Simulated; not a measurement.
# ThCu2P2

Method: PBE, scalar-relativistic; no spin polarisation; PAW, 420 eV, Γ-centred 8×8×6 mesh, 0.05 eV Gaussian smearing. The datasets are the program's generated set soft_2.

```xyz
5
Lattice="4.0222 0.0000 0.0000 -2.0111 3.4834 0.0000 0.0000 0.0000 6.4908" Properties=species:S:1:pos:R:3 pbc="T T T"
Th    0.0000    0.0000    0.0000
Cu    0.0000    2.3222    4.1453
Cu    2.0111    1.1611    2.3455
P     0.0000    2.3222    1.7387
P     2.0111    1.1611    4.7521
```

The chain of runs began from a cell as deposited in COD, expanded in volume.

Elastic constants come from the stress of slightly strained cells with relaxed atoms, in GPa, Voigt order xx, yy, zz, yz, xz, xy in the Cartesian frame of the vectors above.

```
201.4  56.2  71.7 -10.4   0.0   0.0
 56.2 201.4  71.7  10.4   0.0   0.0
 71.7  71.7 211.4   0.0   0.0   0.0
-10.4  10.4   0.0  13.3   0.0   0.0
  0.0   0.0   0.0   0.0  13.3 -10.4
  0.0   0.0   0.0   0.0 -10.4  72.6
```

Task: Is the crystal mechanically stable, and what are its polycrystalline moduli?

Result: Stable against homogeneous strain: the smallest eigenvalue of the tensor is 11.5 GPa. Hill averages: K = 112 GPa, G = 35 GPa, E = 96 GPa, ν = 0.36.

The equation of state, an independent route, gives B0 = 112 GPa; its match is the Reuss value, 112 GPa, which holds for uniform pressure.

For elements this heavy, spin–orbit coupling would shift levels and gaps; it isn't included here.

Wall time of the runs with 5 atoms in the input, where recorded: PBE fixed-volume relaxation (7 runs), 7.4 to 11 s each; PBE single point, 21 s; PBE elastic-constant run, 2.4 min. They ran on 4 threads of Arm Neoverse V2. Launch command: `dft run input.yaml --threads 4 --pin off --max-ram 6144MiB --backend cpu --events-out ev --progress --plain --runs-dir out`. Each time covers all that its run computed. The hosts were shared, and the program was a development build.
